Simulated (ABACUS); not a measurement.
A run of ABACUS 3.10.1 is set up as follows.

File run_abacus.py:

```python
"""ABACUS run from a structure file: ASE reads it, the script writes STRU, KPT and INPUT."""
import re
import subprocess
from ase.io import read
from ase.units import Bohr

atoms = read("BN.cif")
atoms = atoms[(-atoms.numbers).argsort(kind="stable")]  # ABACUS lists atoms element by element
pseudo = {'N': 'N.upf', 'B': 'B.upf'}
orbital = {}
magmoms = None
kmesh = [10, 10, 10]
params = {
    'suffix': 'BN',
    'calculation': 'cell-relax',
    'basis_type': 'pw',
    'pseudo_dir': './',
    'symmetry': 1,
    'dft_functional': 'GGA_XC_HLE16',
    'ecutwfc': 92,
    'pseudo_rcut': 10,
    'nspin': 1,
    'nbands': 8,
    'ks_solver': 'dav',
    'smearing_method': 'fd',
    'smearing_sigma': 0.00367493,
    'scf_thr': 1e-08,
    'scf_nmax': 100,
    'mixing_type': 'broyden',
    'mixing_beta': 0.7,
    'cal_force': 1,
    'cal_stress': 1,
    'relax_nmax': 60,
    'force_thr_ev': 0.01,
    'relax_method': 'cg',
    'out_stru': 1,
    'stress_thr': 0.5,
    'kpar': 4,
}

symbols = atoms.get_chemical_symbols()
elements = list(dict.fromkeys(symbols))
lines = ["ATOMIC_SPECIES"] + [f"{e} {atoms.get_masses()[symbols.index(e)]:.4f} {pseudo[e]}" for e in elements]
if orbital:
    lines += ["", "NUMERICAL_ORBITAL"] + [orbital[e] for e in elements]
lines += ["", "LATTICE_CONSTANT", f"{1 / Bohr:.10f}", "", "LATTICE_VECTORS"]
lines += [" ".join(f"{x:.10f}" for x in v) for v in atoms.cell]
lines += ["", "ATOMIC_POSITIONS", "Direct"]
for e in elements:
    lines += ["", e, "0.0", str(symbols.count(e))]
    for i, p in enumerate(atoms.get_scaled_positions(wrap=False)):
        if symbols[i] == e:
            mag = "" if magmoms is None else " mag " + " ".join(str(x) for x in (magmoms[i] if isinstance(magmoms[i], list) else [magmoms[i]]))
            lines.append(" ".join(f"{x:.10f}" for x in p) + " 1 1 1" + mag)
open("STRU", "w").write("\n".join(lines) + "\n")
open("KPT", "w").write("K_POINTS\n0\nGamma\n%d %d %d 0 0 0\n" % tuple(kmesh))
open("INPUT", "w").write("INPUT_PARAMETERS\n" + "".join(f"{k:<20s}{v}\n" for k, v in params.items()))

done = subprocess.run(['mpirun', '-np', '4', 'abacus'])
if done.returncode:
    raise SystemExit(done.returncode)
log = open("OUT.BN/running_cell-relax.log").read()
print("final energy (eV):", re.findall(r"FINAL_ETOT_IS (\S+)", log))
```

BN.cif

```cif
data_BN
_cell_length_a 2.56397060
_cell_length_b 2.56397060
_cell_length_c 2.56397060
_cell_angle_alpha 60.00000000
_cell_angle_beta 60.00000000
_cell_angle_gamma 60.00000000
_space_group_name_H-M_alt 'P1'
_space_group_name_Hall 'P 1'
_space_group_IT_number 1
loop_
_space_group_symop_operation_xyz
'x,y,z'
loop_
_atom_site_label
_atom_site_type_symbol
_atom_site_symmetry_multiplicity
_atom_site_Wyckoff_symbol
_atom_site_fract_x
_atom_site_fract_y
_atom_site_fract_z
_atom_site_occupancy
N1 N 1 a 0.2500000000 0.2500000000 0.2500000000 1
B1 B 1 a 0.0000000000 0.0000000000 0.0000000000 1
```

Potentials or basis: unnamed-code NC PBE, plane waves.

Launch:

```sh
$ OMP_NUM_THREADS=1 python run_abacus.py > log
```

Problem. Estimate the relaxed cell.

Solution. a = 2.384 Å, b = 2.384 Å, c = 2.384 Å, α = 60.00°, β = 60.00°, γ = 60.00°.

Problem. Predict the relaxed volume.

Solution. 4.79 Å³/atom.

Final structure:
```xyz
2
Lattice="2.3841 0.0000 0.0000 1.1920 2.0647 0.0000 1.1920 0.6882 1.9466" Properties=species:S:1:pos:R:3 pbc="T T T"
N     1.1920    0.6882    0.4866
B     0.0000    0.0000    0.0000
```

Caveat: the volume moved by over 15 %; the potentials were made for a functional far from this one; the potentials were made for another functional, which shifts forces and pressure.

Cost: the HLE16 cell relaxation behind this (2 atoms in its input) took 29 s (wall time) on 4 MPI ranks of Intel Xeon Platinum 8488C (Sapphire Rapids). The host was shared, so the time is rough.
